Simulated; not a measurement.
Write the native input for the program that does the following.

```
Task                : single point
Functional          : PBEsol
Potentials or basis : built-in PAW
Cutoff              : 420 eV (not typed: the program's choice for these potentials)
k mesh              : 5 × 5 × 5
Occupations         : fermi-dirac, width 0.05 eV
Spin                : collinear spin, ferromagnetic start
Starting moments    : [0.0, 3.0, 0.0, 0.0, 0.0] μB
```

Crystal: SrFeO3.

```
Sr Fe O
1.0
     3.82881    0.00000    0.00000
     0.00000    3.82881    0.00000
     0.00000    0.00000    3.82881
Sr Fe O
1 1 3
Direct
  0.00000 0.00000 0.00000
  0.50000 0.50000 0.50000
  0.50000 0.50000 0.00000
  0.50000 0.00000 0.50000
  0.00000 0.50000 0.50000
```

The cell is a database's computed one.

One way to write it, as run:

input.yaml

```yaml
crystal:
  lattice:
    - [3.8288137933, 0.0, 0.0]
    - [0.0, 3.8288137933, 0.0]
    - [0.0, 0.0, 3.8288137933]
  atoms:
    - { symbol: Sr, position: [0.0, 0.0, 0.0] }
    - { symbol: Fe, position: [0.5, 0.5, 0.5], spin: 3.0 }
    - { symbol: O, position: [0.5, 0.5, 0.0] }
    - { symbol: O, position: [0.5, 0.0, 0.5] }
    - { symbol: O, position: [0.0, 0.5, 0.5] }
hamiltonian:
  xc: pbesol
  pseudopotentials: { kind: paw }
magnetization:
  spin_polarized: true
kpoints:
  mp_grid: { grid: [5, 5, 5] }
scf:
  occupations: { method: fermi_dirac, width: 0.05 }
output:
  forces: true
  stress: true
  eigenvalues: true
```

Potentials or basis: built-in PAW.

The run is started by

```bash
$ dft run input.yaml --threads 2 --pin off --max-ram 5632MiB --backend cpu --events-out ev --progress --plain --runs-dir out
```

Results of the run:

```json
{"Pressure": "-7.1 GPa", "Band gap on the k mesh": "none (metal or under the smearing width)", "Net moment": "3.10 μB per cell", "Absolute moment": "3.24 μB per cell", "Site moments": "Sr +0.01; Fe +2.44; O +0.12 μB"}
```

Caveat: the pressure holds a Pulay correction of +0.7 GPa for the finite cutoff; a cell with one magnetic atom can't hold antiferromagnetic order, which such compounds often take; semilocal functionals often make such compounds metallic where correlation or magnetic order opens a gap, which also shifts bond lengths; the PAW data sets come from PBE, with cores solved anew for the run's functional, which leaves a small shift of forces and pressure.

Run time: 2.1 s on 2 threads of Intel(R) Xeon(R) Platinum 8259CL CPU @ 2.50GHz (Skylake/Cascade Lake), on a shared host, peak memory 0.4 GiB.
